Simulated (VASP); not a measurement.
Runs of VASP 6.6.1 on AlP. The structure is cubic, space group F-43m (No. 216). Conventional cell: a = 5.451 Å, b = 5.451 Å, c = 5.451 Å, α = 90.00°, β = 90.00°, γ = 90.00°. P (site symmetry -43m) has 4 Al at 2.36 Å as nearest neighbours. Al (site symmetry -43m) has 4 P at 2.36 Å as nearest neighbours. 

```csv
level,exchange at q = 0,screening parameter,share of exact exchange,gap on the mesh (eV),pressure (GPa)
PBE0,truncated,-,-,2.94,0.9
HSE03,-,-,-,2.09,1.2
HSE06,-,0.2 1/A,-,(b),(a)
r2SCAN-EpsX,truncated,-,0.1204,2.49,0.6
```

Alike in all rows: task band structure; potentials or basis VASP PAW PBE potentials, release 64 (P, Al); no spin polarisation; cell as given; k mesh 6 × 6 × 6; cutoff (eV) 520; smearing gaussian 0.02 eV.

**Question.** Estimate the missing entries.

**Answer.** (a) 1.0; (b) 2.28.

Caveats: the PAW data sets were made with another functional, which shifts forces and pressure a little.

Cost: 4 timed runs behind this (inputs of 2 atoms) needed 2.8 to 5 min of wall time each, on 4 MPI ranks of Intel Xeon Platinum 8259CL (Skylake/Cascade Lake). The hosts were shared with other jobs, which can slow a run.
